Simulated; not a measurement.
## Na6S2ClO8F, one structure, two calculations

Cell: a COD entry, ions relaxed with PBE at fixed cell.

Space group Fm-3m (No. 225); a = 10.1500 Å.

| site | Wyckoff | site symmetry | x | y | z |
| --- | --- | --- | --- | --- | --- |
| Na | 24e | 4m.m | 0.2484 | 0.5000 | 0.5000 |
| S | 8c | -43m | 0.2500 | 0.2500 | 0.2500 |
| Cl | 4a | m-3m | 0.0000 | 0.0000 | 0.0000 |
| O | 32f | .3m | 0.1649 | 0.1649 | 0.1649 |
| F | 4b | m-3m | 0.5000 | 0.5000 | 0.5000 |

One atom of each set is listed; the run and its k-mesh use a cell of 18 atoms with edges of 7.18, 7.18, 7.18 Å.

First run. The numbers come from a DFT calculation (PBE, plane waves and PAW, scalar-relativistic, 420 eV cutoff, Γ-centred 4×4×4 k-points, Fermi–Dirac smearing 0.02 eV).

```
site  V_zz (10²¹ V/m²)     η
  Na             -0.55  0.00
   O             12.92  0.00
```

Second run. The same atoms and settings, except that the functional is r2SCAN and the cutoff is 500 eV.

Task: Given the first result, estimate the second.

Result: 

| site | V_zz | η | change of V_zz |
| --- | --- | --- | --- |
| Na | -0.60 | 0.00 | -0.05 |
| O | 13.32 | 0.00 | +0.40 |

The largest change of V_zz is on O, from 12.92 to 13.32. In per cent, |V_zz| changes by +9 on Na, +3 on O (all sites that start above 0.5). Sites without a gradient aren't listed.

For the second run: The largest force is 0.7 eV/Å, so the atoms aren't at the calculated equilibrium and relaxing them would move these values.

Of two timed runs behind this (inputs of 18 atoms), the shorter took 42 s of wall time and the longer 52 s, on one thread of Arm Neoverse V1. Launch command: `dft run input.yaml --threads 1 --pin off --max-ram 2560MiB --backend cpu --events-out ev --progress --plain --runs-dir out`. The hosts were shared, and the program was a development build.
